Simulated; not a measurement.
Runs of the program on Sr. It takes space group Im-3m (No. 229, cubic). Conventional cell: a = 4.870 Å, b = 4.870 Å, c = 4.870 Å, α = 90.00°, β = 90.00°, γ = 90.00°. Sr (site symmetry m-3m) has 8 Sr at 4.22 Å as nearest neighbours. This isn't the form of Sr at room conditions, which is fcc.

| task | level | potentials or basis | spin | cell | k mesh | cutoff (eV) | smearing | optics k mesh | broadening | basis xc grid | other keys | pressure (GPa) | moment (μB) |
| --- | --- | --- | --- | --- | --- | --- | --- | --- | --- | --- | --- | --- | --- |
| band structure | rPW86-PBE+D3(BJ) | all-electron LAPW, relativistic spinors | SOC, no magnetisation | volume scaled by 0.96 | 6 × 6 × 6 | 84 | fermi-dirac 0.025 eV | - | - | - | - | -1.1 | - |
| band structure | LDA | all-electron LAPW, scalar-relativistic | collinear, ferromagnetic start | as given | 8 × 8 × 8 | 81 | methfessel-paxton 0.15 eV | - | - | - | - | -2.0 | 0.00 |
| band structure | r2SCAN | all-electron LAPW, scalar-relativistic | collinear, ferromagnetic start | as given | 8 × 8 × 8 | 80 | fermi-dirac 0.15 eV | - | - | - | - | (a) | 0.00 |
| optical spectrum | PBEsol+D3(BJ) | all-electron LAPW, scalar-relativistic | collinear, ferromagnetic start | as given | 8 × 8 × 8 | 81 | fermi-dirac 0.1 eV | 12 × 12 × 12 | 0.1 eV | 3 | basis.xc_grid = 3 | - | 0.00 |

Alike in all rows: basis error allowed 0.0005 eV/atom.

Q: Estimate the missing entries.

A: (a) -0.3.

Caveats: the cell was measured hot, at 901 K; the starting moments weren't kept (some runs); pairwise dispersion overbinds metals, which lowers pressure and volume (some runs); the k mesh is thin for a metal, which can move the energy by tens of meV per atom (some runs); local fields are left out (some runs); spectra need much finer meshes, so this one isn't converged (some runs); independent-particle spectra lack excitons (some runs).

Runs at the PBE level aren't shown here.

Run times: 4 timed runs behind this needed 7.1 to 53 s of wall time each, on one thread of Arm Neoverse V1. Among them: LDA band structure, 7.1 s; r2SCAN band structure, 12 s; rPW86-PBE+D3(BJ) band structure with spin-orbit coupling, 17 s. Launch command: `dft run input.yaml --threads 1 --pin off --max-ram 2560MiB --backend cpu --events-out ev --progress --plain --runs-dir out`. This isn't a like-for-like benchmark. The hosts were shared with other jobs. The program was a development build.
